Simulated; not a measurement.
## What a change of settings does to a run on ZrS

The cell is COD entry 9008781, as deposited and not checked against the literature; nothing was relaxed. It differs from other determinations.

First run: DFT, PBEsol, all-electron LAPW, scalar-relativistic.

Command: `dft run input.yaml --threads 1 --pin off --max-ram 2048MiB --backend cpu --events-out ev --progress --plain --runs-dir out` The run took 10 s on 1 thread of Arm Neoverse V1, on a shared host, peak memory 0.29 GiB.

```yaml
crystal:
  lattice:
    - [0.0, 2.625, 2.625]
    - [2.625, 0.0, 2.625]
    - [2.625, 2.625, 0.0]
  atoms:
    - { symbol: Zr, position: [0.0, 0.0, 0.0] }
    - { symbol: S, position: [0.5, 0.5, 0.5] }
kpoints:
  mp_grid: { grid: [9, 9, 9] }
  band_path:
    path:
      - [0.0, 0.0, 0.0]
      - [0.5, 0.0, 0.5]
      - [0.625, 0.25, 0.625]
      - [0.375, 0.375, 0.75]
      - [0.0, 0.0, 0.0]
      - [0.5, 0.5, 0.5]
      - [0.5, 0.25, 0.75]
      - [0.5, 0.0, 0.5]
    npoints: 5
scf:
  occupations: { method: fermi_dirac, width: 0.03 }
hamiltonian:
  xc: pbesol
  pseudopotentials: { kind: all_electron, lapw: { basis_error: 0.0005 } }
output:
  forces: true
  stress: true
  eigenvalues: true
```

Result: converged; pressure -6.48 GPa; no gap on the k mesh; 6 SCF iterations.

The input is then changed:

```diff
@@ -21,8 +21,9 @@
     npoints: 5
 scf:
-  occupations: { method: fermi_dirac, width: 0.03 }
+  occupations: { method: cold, width: 0.3 }
 hamiltonian:
   xc: pbesol
   pseudopotentials: { kind: all_electron, lapw: { basis_error: 0.0005 } }
+  hubbard: { sites: [{ species: Zr, l: d, u_eff: 5.0 }], double_counting: fll }
 output:
   forces: true
```

Q: What does the second run give?

A: It converged; pressure -0.55 GPa; no gap on the k mesh; 9 SCF iterations.
